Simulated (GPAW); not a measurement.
Runs of GPAW 26.7.0 on MnNi3. The structure is cubic, space group Pm-3m (No. 221). The conventional cell has a = 3.593 Å, b = 3.593 Å, c = 3.593 Å, α = 90.00°, β = 90.00°, γ = 90.00°. Around Ni (site symmetry 4/mmm) lie 8 Ni at 2.54 Å and 4 Mn at 2.54 Å. Around Mn (site symmetry m-3m) lie 12 Ni at 2.54 Å. 

```csv
level,U,pressure (GPa),moment (μB)
PBEsol+U,Mn d U = 8 eV,(a),5.86
PBEsol+U,Mn d U = 1 eV,-8.5,5.01
PBEsol+U,Mn d U = 3 eV,-3.2,5.44
PBEsol,-,(b),4.76
PBEsol+U,Mn d U = 2 eV,-5.9,5.20
PBEsol+U,Mn d U = 6 eV,2.8,5.80
PBEsol+U,Mn d U = 4 eV,-0.7,5.66
```

Alike in all rows: task band structure; potentials or basis PAW data sets generated in the run's folder for this functional, pw; spin collinear, ferromagnetic start; cell as given; k mesh 6 × 6 × 6; cutoff (eV) 600; smearing fermi-dirac 0.05 eV.

Task: Estimate the missing entries.

Result: (a) 5.5; (b) -11.3.

Caveats: the stock nickel data set gives pressures a few GPa off other programs; the U is typed as a test and isn't derived for this compound (some runs).

Wall times with 4 atoms in the input: PBEsol+U band structure (6 runs), 2 to 2.2 min each; PBEsol band structure, 2.3 min. They ran on one thread of Intel Xeon 6975P-C (Granite Rapids). This isn't a like-for-like benchmark. The hosts were shared with other jobs.
